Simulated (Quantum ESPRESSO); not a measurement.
Crystal: KNbO3.

```
CELL_PARAMETERS angstrom
4.02918 0.00000 0.00000
0.00000 4.02918 0.00000
0.00000 0.00000 4.02918
ATOMIC_POSITIONS crystal
Nb 0.53692 0.50768 0.44335
K 0.06002 0.98336 0.97486
O 0.51075 0.51885 0.00738
O 0.51587 0.03127 0.50490
O 0.01773 0.50728 0.47496
```

The cell comes from a database or a generator and needn't be the stable form of this composition.

The cell isn't the ideal one: atoms moved at random, drawn with an rms of 0.15 Å.

```yaml
Program: Quantum ESPRESSO 7.5
Task: Berry-phase polarisation
Functional: WC
Potentials_or_basis: SG15 PBE 1.2
Cutoff: 952 eV
Density_cutoff: 3810 eV
k_mesh: 4 × 4 × 4
Occupations: fermi-dirac, width 0.05 eV
Spin: no spin polarisation
Mixing_beta: 0.5
Most_SCF_iterations: 120
SCF_threshold: 1e-09 Ry
k_points_per_string: 8 × 8 × 8
```

The first run showed a gap, so the response started from a second, tighter run with fixed occupations.

Question: What formal polarisation does the Berry-phase calculation give along the three lattice vectors?

Answer: 0.719, -0.683, 1.002 C/m², each defined up to a quantum of 0.987, 0.987, 0.987 C/m², that is 0.728, -0.692, 1.015 of the quanta. A formal value alone isn't measurable: only its change along an insulating path is.

Berry phases in units of 2π:
```
direction   ionic  electronic  their sum is defined modulo
       a1  -0.214       0.942                            1
       a2  -0.205      -0.487                            1
       a3   0.461       0.555                            1
```

Time and hardware: the Quantum ESPRESSO run behind this (5 atoms in its input) needed 7.6 min of wall time on one thread of Arm Neoverse V1. The host was shared, so the time is rough.
